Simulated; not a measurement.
# TiPd$_{3}$: energy from the work of forces and stress

```
Ti Pd
1.0
     3.82000    0.00000    0.00000
     0.00000    3.82000    0.00000
     0.00000    0.00000    3.82000
Ti Pd
1 3
Direct
  0.00000 0.00000 0.00000
  0.00000 0.50000 0.50000
  0.50000 0.00000 0.50000
  0.50000 0.50000 0.00000
```

All numbers below come from DFT PBE, scalar-relativistic, plane waves, PAW.

Settings: cutoff 420 eV, Γ-centred mesh 12×12×12 on the computed 4-atom cell, Gaussian smearing of 0.10 eV; no spin polarisation.

At the start the stress (GPa, compression positive, xx yy zz yz xz xy) is 17.88 17.88 17.88 0.00 0.00 0.00 and all forces are under 0.005 eV/Å. Each variant moves atoms by u and then strains the cell by ε, so an atom ends at (r + u)(1 + ε); shears are tensor components, each standing twice in ε. The starting volume is 55.74 Å³.

Variant 1: strain (xx yy zz yz xz xy, %) 3.65 3.65 3.65 0.00 0.00 0.00. There the stress is -4.43 -4.43 -4.43 0.00 0.00 0.00 GPa.

Variant 2: strain (xx yy zz yz xz xy, %) 3.02 3.02 3.02 0.00 0.00 0.00. There the stress is -1.44 -1.44 -1.44 0.00 0.00 0.00 GPa.

Variant 3: strain (xx yy zz yz xz xy, %) 2.13 2.13 2.13 0.00 0.00 0.00. There the stress is 3.38 3.38 3.38 0.00 0.00 0.00 GPa.

Variant 4: strain (xx yy zz yz xz xy, %) -3.33 -3.33 -3.33 0.00 0.00 0.00. There the stress is 51.86 51.86 51.86 0.00 0.00 0.00 GPa.

Task: Estimate each change of free energy from forces and stresses by the trapezoid rule along the path (r + tu)(1 + tε), t from 0 to 1, and compare with the computed change.

Result: The derivative of the energy along the path is −F·u(1 + tε) for the atoms and −V σ(1 + tε)⁻¹ : ε for the cell, with F, σ and V taken at t (σ positive in compression; 1 eV/Å³ = 160.2 GPa). Averaging t = 0 and t = 1 gives, in meV per atom:
```tsv
variant	work on atoms	work on cell	sum	computed
1	0.0	-62.4	-62.4	-54.8
2	0.0	-64.5	-64.5	-60.0
3	0.0	-59.4	-59.4	-57.8
4	0.0	288.4	288.4	280.4
```

The rule is exact for a quadratic energy surface and overshoots a term ct³ by c/2, so the difference between the last two columns measures the net anharmonic part along the path (terms of opposite sign can cancel, and the finite basis adds a little): 3 to 14 % here.

Cost: 5 timed runs behind this (PBE single point; inputs of 4 atoms) needed 5 to 7.3 s of wall time each (median 6.4 s), on one thread (processor not recorded). The program was a development build.
